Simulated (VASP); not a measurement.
# GaP: stacking-fault energies

GaP, F-43m (no. 216), 14 atoms in the cell. PBE, tilted supercell; PAW potentials Ga_d, P (PBE set).

Layers: 7; Slip plane: (111); Slip vector: 1/6<112>.

## Input

INCAR.step1:
```
SYSTEM = GaP
PREC = Accurate ; ENCUT = 430
EDIFF = 1E-7 ; ISMEAR = 0
SIGMA = 0.05 ; ALGO = Normal
LREAL = .FALSE. ; LASPH = .TRUE.
NELM = 100 ; LWAVE = .FALSE.
LCHARG = .FALSE. ; IBRION = 2
NSW = 30 ; ISIF = 3
EDIFFG = -0.005 ; KPAR = 4
```

INCAR.step2:
```
SYSTEM = GaP
PREC = Accurate ; ENCUT = 460
EDIFF = 1E-6 ; ISMEAR = 0
SIGMA = 0.05 ; ALGO = Normal
LREAL = .FALSE. ; LASPH = .TRUE.
NELM = 100 ; LWAVE = .FALSE.
LCHARG = .FALSE. ; KPAR = 4
NCORE = 1
```

INCAR.step3, as INCAR.step2 but for:
```
+ IBRION = 2
+ NSW = 20
+ EDIFFG = -0.02
```

KPOINTS.step1:
```
k-points
0
Gamma
  7 7 7
```

KPOINTS.step2:
```
Automatic mesh
0
Gamma
  7 7 2
  0 0 0
```

POSCAR.step1:
```
GaP
1.0
    0.0000000000      2.7252500000      2.7252500000
    2.7252500000      0.0000000000      2.7252500000
    2.7252500000      2.7252500000      0.0000000000
Ga P
1 1
Direct
    0.0000000000      0.0000000000      0.0000000000
    0.2500000000      0.2500000000      0.2500000000
```

POSCAR.step2:
```
GaP
1.0
    2.7510089273     -2.7510089273      0.0000000000
    0.0000000000      2.7510089273     -2.7510089273
   13.7550446367     13.7550446367     11.0040357093
Ga P
7 7
Direct
    0.5714285710      0.1428571430      0.0178592860
    0.8571428570      0.7142857140      0.1607164290
    0.1428571430      0.2857142860      0.3035735710
    0.4285714290      0.8571428570      0.4464307140
    0.7142857140      0.4285714290      0.5892878570
    0.0000000000      0.0000000000      0.7321450000
    0.2857142860      0.5714285710      0.8750021430
    0.5357142860      0.0714285710      0.1250021430
    0.8214285710      0.6428571430      0.2678592860
    0.1071428570      0.2142857140      0.4107164290
    0.3928571430      0.7857142860      0.5535735710
    0.6785714290      0.3571428570      0.6964307140
    0.9642857140      0.9285714290      0.8392878570
    0.2500000000      0.5000000000      0.9821450000
```

POSCAR.step3:
```
GaP
1.0
    2.7510089273     -2.7510089273      0.0000000000
    0.0000000000      2.7510089273     -2.7510089273
   13.2965431488     13.9842953806     11.2332864533
Ga P
7 7
Selective dynamics
Direct
    0.5744051190      0.1443454170      0.0178592860  F F T
    0.8839289290      0.7276787500      0.1607164290  F F T
    0.1934527380      0.3110120830      0.3035735710  F F T
    0.5029765480      0.8943454170      0.4464307140  F F T
    0.8125003570      0.4776787500      0.5892878570  F F T
    0.1220241670      0.0610120830      0.7321450000  F F T
    0.4315479760      0.6443454170      0.8750021430  F F T
    0.5565479760      0.0818454170      0.1250021430  F F T
    0.8660717860      0.6651787500      0.2678592860  F F T
    0.1755955950      0.2485120830      0.4107164290  F F T
    0.4851194050      0.8318454170      0.5535735710  F F T
    0.7946432140      0.4151787500      0.6964307140  F F T
    0.1041670240      0.9985120830      0.8392878570  F F T
    0.4136908330      0.5818454170      0.9821450000  F F T
```

POSCAR.step4:
```
GaP
1.0
    2.7510089273     -2.7510089273      0.0000000000
    0.0000000000      2.7510089273     -2.7510089273
   12.8380416609     14.2135461246     11.4625371972
Ga P
7 7
Selective dynamics
Direct
    0.5773816670      0.1458336900      0.0178592860  F F T
    0.9107150000      0.7410717860      0.1607164290  F F T
    0.2440483330      0.3363098810      0.3035735710  F F T
    0.5773816670      0.9315479760      0.4464307140  F F T
    0.9107150000      0.5267860710      0.5892878570  F F T
    0.2440483330      0.1220241670      0.7321450000  F F T
    0.5773816670      0.7172622620      0.8750021430  F F T
    0.5773816670      0.0922622620      0.1250021430  F F T
    0.9107150000      0.6875003570      0.2678592860  F F T
    0.2440483330      0.2827384520      0.4107164290  F F T
    0.5773816670      0.8779765480      0.5535735710  F F T
    0.9107150000      0.4732146430      0.6964307140  F F T
    0.2440483330      0.0684527380      0.8392878570  F F T
    0.5773816670      0.6636908330      0.9821450000  F F T
```

POSCAR.step5:
```
GaP
1.0
    2.7510089273     -2.7510089273      0.0000000000
    0.0000000000      2.7510089273     -2.7510089273
   12.3795401730     14.4427968685     11.6917879412
Ga P
7 7
Selective dynamics
Direct
    0.5803582140      0.1473219640      0.0178592860  F F T
    0.9375010710      0.7544648210      0.1607164290  F F T
    0.2946439290      0.3616076790      0.3035735710  F F T
    0.6517867860      0.9687505360      0.4464307140  F F T
    0.0089296430      0.5758933930      0.5892878570  F F T
    0.3660725000      0.1830362500      0.7321450000  F F T
    0.7232153570      0.7901791070      0.8750021430  F F T
    0.5982153570      0.1026791070      0.1250021430  F F T
    0.9553582140      0.7098219640      0.2678592860  F F T
    0.3125010710      0.3169648210      0.4107164290  F F T
    0.6696439290      0.9241076790      0.5535735710  F F T
    0.0267867860      0.5312505360      0.6964307140  F F T
    0.3839296430      0.1383933930      0.8392878570  F F T
    0.7410725000      0.7455362500      0.9821450000  F F T
```

POSCAR.step6:
```
GaP
1.0
    2.7510089273     -2.7510089273      0.0000000000
    0.0000000000      2.7510089273     -2.7510089273
   11.9210386851     14.6720476125     11.9210386851
Ga P
7 7
Selective dynamics
Direct
    0.5833347620      0.1488102380      0.0178592860  F F T
    0.9642871430      0.7678578570      0.1607164290  F F T
    0.3452395240      0.3869054760      0.3035735710  F F T
    0.7261919050      0.0059530950      0.4464307140  F F T
    0.1071442860      0.6250007140      0.5892878570  F F T
    0.4880966670      0.2440483330      0.7321450000  F F T
    0.8690490480      0.8630959520      0.8750021430  F F T
    0.6190490480      0.1130959520      0.1250021430  F F T
    0.0000014290      0.7321435710      0.2678592860  F F T
    0.3809538100      0.3511911900      0.4107164290  F F T
    0.7619061900      0.9702388100      0.5535735710  F F T
    0.1428585710      0.5892864290      0.6964307140  F F T
    0.5238109520      0.2083340480      0.8392878570  F F T
    0.9047633330      0.8273816670      0.9821450000  F F T
```

Commands (each step's output is kept before the next begins):
```
cat potpaw_PBE.64/Ga_d/POTCAR potpaw_PBE.64/P/POTCAR > POTCAR
cp INCAR.step1 INCAR
cp KPOINTS.step1 KPOINTS
cp POSCAR.step1 POSCAR
mpirun -np 4 vasp_std > vasp.out
rm WAVECAR CHG
cp INCAR.step2 INCAR
cp KPOINTS.step2 KPOINTS
cp POSCAR.step2 POSCAR
mpirun -np 4 vasp_std > vasp.out
rm WAVECAR CHG
cp INCAR.step3 INCAR
cp POSCAR.step3 POSCAR
mpirun -np 4 vasp_std > vasp.out
rm WAVECAR CHG
cp POSCAR.step4 POSCAR
mpirun -np 4 vasp_std > vasp.out
rm WAVECAR CHG
cp POSCAR.step5 POSCAR
mpirun -np 4 vasp_std > vasp.out
rm WAVECAR CHG
cp POSCAR.step6 POSCAR
mpirun -np 4 vasp_std > vasp.out
```

## Result

- Stable fault (mJ/m²): 44
- Highest of the places run (mJ/m²): 1346
- Fault area a cell (Å²): 13.108

Energy along the slip:

| Share of the slip vector | mJ/m² |
|---|---|
| 0.00 | 0 |
| 0.25 | 832 |
| 0.50 | 1346 |
| 0.75 | 857 |
| 1.00 | 44 |

Limits: the atoms relax along the third lattice vector alone, which leans a little with the slip; the slip tilts the cell and so moves its k mesh: energies under about 10 mJ/m² aren't resolved.

VASP 6.6.1 took 6072 s on 4 cores (Intel Xeon 6975P-C (Granite Rapids)), a shared host.
